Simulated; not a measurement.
**Calculated with an electronic-structure code: LaI, single run**

Launch command:

```bash
dft run input.yaml --threads 1 --pin off --max-ram 2560MiB --backend cpu --events-out ev --progress --plain --runs-dir out
```

input.yaml:

```yaml
crystal:
  lattice:
    - [3.94364531, 0.0, 0.0]
    - [-1.97182266, 3.41530002, 0.0]
    - [0.0, 0.0, 9.7477052]
  atoms:
    - { symbol: I, position: [0.3333, 0.6667, 0.25] }
    - { symbol: I, position: [0.6666, 0.3333, 0.75] }
    - { symbol: La, position: [0.0, 0.0, 0.0] }
    - { symbol: La, position: [0.0, 0.0, 0.5] }
  symmetry: { tolerance: 0.0003 }
kpoints:
  mp_grid: { grid: [5, 5, 2], shift: [0, 0, 0] }
magnetization:
  spin_polarized: false
scf:
  occupations: { method: fermi_dirac }
  max_iter: 50
hamiltonian:
  pseudopotentials: { kind: paw }
  xc: r2scan
basis:
  ecutwfc: 500
  ecutrho_ratio: 1
output:
  forces: true
  stress: true
  eigenvalues: true
```

Origin of the cell: a database entry, scaled a little.

The smearing width isn't typed, so it takes its default of 0.1 eV.

Output (shortened):

```
Warning: the atoms were moved onto the symmetric positions of the space group found under crystal.symmetry.tolerance 3.0e-4 (fractional; no operation is sought that the atoms, as they stand i […]
Warning: basis.ecutrho_ratio = 1 (ecutrho = 500 eV) is below the records' recommended 2000 eV
settings of this run that can trade accuracy for cost: basis.ecutrho_ratio < 4. Do not mix this run's numbers with those of runs without the same settings; the input reference describes each key
Pseudopotentials: kind: paw
Pseudopotential: I, paw, valence charge 17, recommended cutoff 500 eV (meta_gga), I.paw
Pseudopotential: La, paw, valence charge 11, recommended cutoff 500 eV (meta_gga), La.paw
Functional definition: r2SCAN
  exchange = r2scan_x(k0 = k0, k1 = k1, a1 = a1)
  correlation = r2scan_c
Crystal: 4 atoms, lattice volume = 131.289 Å³
Basis set: ecut = 500 eV, 3305 PW (Γ), exchange–correlation on 96×96×216 points (64 copies of the dense FFT grid, shifted against one another)
[… 10 lines left out …]
Initial density: superposition of atomic densities (neutral atoms: chi_scale 0, normalization atom), corrected by the library's trained network
Functional: x = r2scan, c = r2scan; τ floored in thin density (d = 2e-4 eV/Å³)
SCF iter   1: F=—  HF=-27590.671457 eV  Δρ=7.66e-3  dr2=1.15e-1  dr2_τ=3.03e-2
SCF iter   2: F=—  HF=-27590.755888 eV  Δρ=4.21e-3  dr2=2.46e-2  dr2_τ=1.41e-3
SCF iter   3: F=—  HF=-27590.749618 eV  Δρ=1.03e-3  dr2=1.42e-3  dr2_τ=1.61e-6
SCF iter   4: F=—  HF=-27590.750454 eV  Δρ=3.15e-4  dr2=8.88e-5  dr2_τ=3.26e-6
SCF iter   5: F=—  HF=-27590.750469 eV  Δρ=8.63e-5  dr2=1.48e-5  dr2_τ=1.90e-8
SCF iter   6: F=—  HF=-27590.750472 eV  Δρ=3.88e-5  dr2=2.81e-6  dr2_τ=8.48e-9
SCF iter   7: F=—  HF=-27590.750473 eV  Δρ=1.07e-5  dr2=2.50e-7  dr2_τ=2.39e-9
SCF iter   8: F=-27590.750473 eV  HF=-27590.750473 eV  Δρ=3.70e-6  dr2=2.16e-8  dr2_τ=1.49e-10
SCF 1 converged in 8 iterations: F = -27590.750473 eV  dr2 = 2.16e-8
SCF converged after 8 iterations
Free energy (F): -27590.750473 eV
Harris-Foulkes:  -27590.750473 eV  (|F-HF|=1.74e-9)
Internal energy: -27590.656772 eV  (E = F + TS)
E sigma→0 (E₀):  -27590.703622 eV
Entropy (-TS):   -0.093701 eV (-23.425 meV/atom)
[… 19 lines left out …]
  atom   1  I     -0.000000    -0.000000     0.000000
  atom   2  I      0.000000     0.000000    -0.000000
  atom   3  La    -0.000000    -0.000000    -0.000000
  atom   4  La    -0.000000    -0.000000     0.000000
  max |Σ_I F_I| component: 2.31e-18 eV/Å
--- Stress (GPa, compression-positive) ---
        3.678546      -0.000000       0.000000
       -0.000000       3.678546       0.000000
        0.000000       0.000000       1.903841
  P = ⅓ Tr σ = 3.0870 GPa (30.870 kbar)
settings of this run that can trade accuracy for cost: basis.ecutrho_ratio < 4. Do not mix this run's numbers with those of runs without the same settings; the input reference describes each key
```

**Question.** Why shouldn't this run be trusted?

**Answer.** It holds a density cutoff below four times the waves': `basis.ecutrho_ratio` typed as 1. The run converged. Its numbers aren't properties of the system.

Time: 11 s on 1 thread of Arm Neoverse V1, with other jobs on the host, peak memory 0.48 GiB, from the program's own first density.
